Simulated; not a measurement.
# Al3Pt2: a line through an energy map

An exercise on one series of results from a longer session: the logs are not shown, and one member is left open.

Computed with an electronic-structure code (DFT PBE, scalar-relativistic, plane waves, PAW, unless a step's input says otherwise).

5 further runs of the same task are left out: 5 set aside as unsound or not needed.

## The starting structure

Symmetry: P-3m1, No. 164, trigonal system. The conventional cell has a = 4.242 Å, b = 4.242 Å, c = 5.232 Å, α = 90.00°, β = 90.00°, γ = 120.00°. Around Al (site symmetry -3m) lie 6 Pt at 2.60 Å. Around Al (site symmetry 3m) lie 5 Pt at 2.51 to 2.72 Å. Pt (site symmetry 3m) has 8 Al at 2.51 to 2.72 Å as nearest neighbours.

Coordinates:

```cif
data_structure
_symmetry_space_group_name_H-M 'P 1'
_symmetry_Int_Tables_number 1
_cell_length_a 4.2418
_cell_length_b 4.2418
_cell_length_c 5.2316
_cell_angle_alpha 90.000
_cell_angle_beta 90.000
_cell_angle_gamma 120.000
_cell_volume 81.52
loop_
_atom_site_label
_atom_site_type_symbol
_atom_site_fract_x
_atom_site_fract_y
_atom_site_fract_z
_atom_site_occupancy
Al1 Al 0.00000 0.00000 0.00000 1
Al2 Al 0.33333 0.66667 0.64690 1
Al3 Al 0.66667 0.33333 0.35310 1
Pt1 Pt 0.33333 0.66667 0.16688 1
Pt2 Pt 0.66667 0.33333 0.83312 1
```

It goes back to an entry of the Materials Project, which need not be the stable form.

It is the result of an earlier relaxation at this level (volume 16.30 Å³/atom; gap on the mesh: none (metal)).

## What is varied

The energy is mapped over a normal mode and a strain (zone-centre modes of the cell shown) (x along [1 0 0], y along [1 2 0], z along [0 0 1] of the conventional cell).

The axes are (1) amplitude of mode 14 (319 cm⁻¹), largest displacement in the unstrained cell: 11 values from −0.262 Å; (2) strain +e along z and -e/2 along x and y: 7 values from −7.00 %.

Nothing else is relaxed (the pattern is fixed in fractional coordinates). Energies count from the relaxed high-symmetry cell. Points are written as (first, second).

The modes come from a phonon run on the reference cell, made beforehand.

Displacement patterns for an amplitude of 1 (Å):

```
atom     x1      y1     z1
 Al1  0.000   1.000  0.000
 Al2  0.000  -0.156  0.000
 Al3  0.000  -0.156  0.000
 Pt4  0.000  -0.048  0.000
 Pt5  0.000  -0.048  0.000
```

The first run:

input.yaml reads:

```yaml
crystal:
  lattice:
    - [4.3902156112, 0.0, 0.0]
    - [-2.1951078056, 3.8020382474, 0.0]
    - [0.0, 0.0, 4.8653519824]
  atoms:
    - { symbol: Al, position: [-0.0213966811, -0.0427933622, 0.0] }
    - { symbol: Al, position: [0.3366616014, 0.6733232028, 0.6469027883] }
    - { symbol: Al, position: [0.6699949347, 0.3399898695, 0.3530972117] }
    - { symbol: Pt, position: [0.3343526681, 0.6687053361, 0.1668829328] }
    - { symbol: Pt, position: [0.6676860014, 0.3353720028, 0.8331170672] }
basis:
  ecutwfc: 420
kpoints:
  mp_grid: { grid: [12, 12, 8] }
hamiltonian:
  xc: pbe
  pseudopotentials: { kind: paw }
scf:
  occupations: { method: gaussian, width: 0.15 }
output:
  forces: true
  stress: true
  eigenvalues: true
  write_density: true
  write_potential: true
  elf: true
  volumetric_format: npy
```

On the command line:

```sh
$ dft run input.yaml --threads 4 --pin off --max-ram 8192MiB --backend cpu --events-out ev --progress --plain --runs-dir out
```

Steps of the session up to this table: Point (−0.157 Å, −7.00 %); The run at (−0.157 Å, −4.67 %); Point (−0.157 Å, −2.33 %); Point (−0.157 Å, 0.00 %); Grid point (−0.157 Å, 2.33 %); Point (−0.157 Å, 4.67 %); Point (−0.157 Å, 7.00 %).

One of the session's tables, all rows but one given; the rest of the session is left out.

It belongs to the step «The line in numbers». 

```
strain +e along z and -e/2 along x and y (%)  slope (eV per %)  pressure (GPa)  largest force on an atom (eV/Å)
                                       −7.00             −0.14            4.62                             1.35
                                       −4.67             −0.09            2.69                             1.44
                                       −2.33                 ?               ?                                ?
                                        0.00              0.00            0.97                             1.65
                                        2.33              0.03            0.99                             1.74
                                        4.67              0.06            1.49                             1.84
                                        7.00              0.08            2.44                             1.94
```

**Question.** Estimate the row for strain +e along z and -e/2 along x and y (%) = −2.33.

Worked estimate for «slope (eV per %)». A straight line through the neighbours (−4.67, −0.09) and (0.00, 0.00) gives −0.09 + (0.00 − −0.09) × (−2.33 − −4.67) / (0.00 − −4.67) = -0.04; a parabola fitted to 4 rows on both sides gives -0.04.

As computed: slope (eV per %): −0.04; pressure (GPa): 1.51; largest force on an atom (eV/Å): 1.54. In «slope (eV per %)» the line misses by 0.00 and the parabola by 0.00.

Energies count from the relaxed high-symmetry cell. Slopes come from the forces (and the stress, where the cell changes), not from differences of energies.

Along the line the energy is lowest at 0.00 %, 0.137 eV from the zero. A rigid map gives upper bounds: relaxing the other coordinates can only lower a point.

Timing: 9 timed runs behind this (inputs of 5 atoms) took 23 s to 18 min of wall time each (median 27 s), on 4 threads of Arm Neoverse N1. Of these: PBE single point (7 runs), 23 to 42 s each; PBE cell relaxation, 40 s. This isn't a like-for-like benchmark. The hosts were shared, so the times are rough. The program was a development build.
